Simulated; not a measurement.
All cells below were computed with r2SCAN (plane-wave PAW, no spin polarisation, atoms fixed as given).

Question: Rank them by the largest force on an atom, smallest first.
A.
MgGaPt (500 eV, 5×5×3 mesh on the cell that ran, as a rule the primitive one, fermi-dirac 0.1 eV)
```cif
data_structure
_symmetry_space_group_name_H-M 'P 1'
_symmetry_Int_Tables_number 1
_cell_length_a 4.2362
_cell_length_b 4.2866
_cell_length_c 5.7395
_cell_angle_alpha 90.877
_cell_angle_beta 91.919
_cell_angle_gamma 118.982
_cell_volume 91.06
loop_
_atom_site_label
_atom_site_type_symbol
_atom_site_fract_x
_atom_site_fract_y
_atom_site_fract_z
_atom_site_occupancy
Ga1 Ga 0.32833 0.65229 0.74457 1
Ga2 Ga 0.65095 0.33605 0.24527 1
Pt1 Pt 0.31635 0.66483 0.25862 1
Pt2 Pt 0.65738 0.31504 0.75074 1
Mg1 Mg 0.99720 0.01554 0.00332 1
Mg2 Mg 0.01322 0.01421 0.51029 1
```
B.
KOsF3 (500 eV, 8×8×8 mesh on the cell that ran, as a rule the primitive one, fermi-dirac 0.1 eV)
```
K F Os
1.0
     4.16935    0.00000    0.00000
     0.00000    4.16935    0.00000
     0.00000    0.00000    4.16935
K F Os
1 3 1
Direct
  0.00000 0.00000 0.00000
  0.00000 0.50000 0.50000
  0.50000 0.00000 0.50000
  0.50000 0.50000 0.00000
  0.50000 0.50000 0.50000
```
C.
BaTiO3 (500 eV, 7×7×7 mesh on the cell that ran, as a rule the primitive one, gaussian 0.0568 eV)
```cif
data_structure
_symmetry_space_group_name_H-M 'R3m:H'
_symmetry_Int_Tables_number 160
_cell_length_a 5.6392
_cell_length_b 5.6392
_cell_length_c 6.9350
_cell_angle_alpha 90.000
_cell_angle_beta 90.000
_cell_angle_gamma 120.000
_cell_volume 190.99
loop_
_atom_site_label
_atom_site_type_symbol
_atom_site_symmetry_multiplicity
_atom_site_Wyckoff_symbol
_atom_site_fract_x
_atom_site_fract_y
_atom_site_fract_z
_atom_site_occupancy
Ba1 Ba 3 a 0.00000 0.00000 0.00000 1
Ti1 Ti 3 a 0.33333 0.66667 0.15137 1
O1 O 9 b 0.49683 0.99367 0.01197 1
```

Answer: B (0.00 eV/Å), C (0.20 eV/Å), A (0.75 eV/Å).

Origins: MgGaPt, a known structure type with other elements, at an estimated volume; KOsF3, a known structure type with other elements, at an estimated volume; BaTiO3, a database entry at a rescaled volume. Caveats for one or more cells: the k mesh is coarse if the cell is a metal.

Cost: 3 timed runs behind this (inputs of 5 to 6 atoms) needed 36 to 56 s of wall time each, on one thread (processor not recorded). The program was a development build.
